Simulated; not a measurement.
Space group P4/mmm (No. 123). a = 2.949 Å, b = 2.949 Å, c = 3.384 Å, α = 90.00°, β = 90.00°, γ = 90.00°
| atom | site | symmetry | x | y | z |
| --- | --- | --- | --- | --- | --- |
| Ti | 1d | 4/mmm | 0.5000 | 0.5000 | 0.5000 |
| Rh | 1a | 4/mmm | 0.0000 | 0.0000 | 0.0000 |

Equation of state of this TiRh structure (not necessarily the ground state), with shape and atoms relaxed at each volume where symmetry leaves them free. It has no gap at any of these volumes. Method: DFT r2SCAN, scalar-relativistic, plane waves, PAW.

Cutoff 500 eV; k points 14×14×12 on the computed 2-atom cell (Γ-centred); Gaussian smearing, width 0.10 eV; no spin polarisation.

```
V (Å³/atom) E − E(largest V) (meV/atom) P (GPa)
     12.949                        89.52    34.50
     13.391                         9.94    23.69
     13.832                       -42.16    14.49
     14.274                       -70.84     6.66
     14.715                       -79.61     0.00
     15.157                       -71.43    -5.68
     15.598                       -48.85   -10.51
     16.187                         0.00   -15.84
```

Problem. Fit a third-order Birch–Murnaghan equation to E(V).

Solution. V0 = 14.71 Å³/atom, B0 = 205 GPa, B0' = 4.4.

Wall times with 2 atoms in the input, where recorded: r2SCAN fixed-volume relaxation (7 runs), 27 to 49 s each; r2SCAN cell relaxation, 97 s. They ran on one thread of Arm Neoverse V2. Each time covers all that its run computed. The hosts were shared with other jobs. The program was a development build.
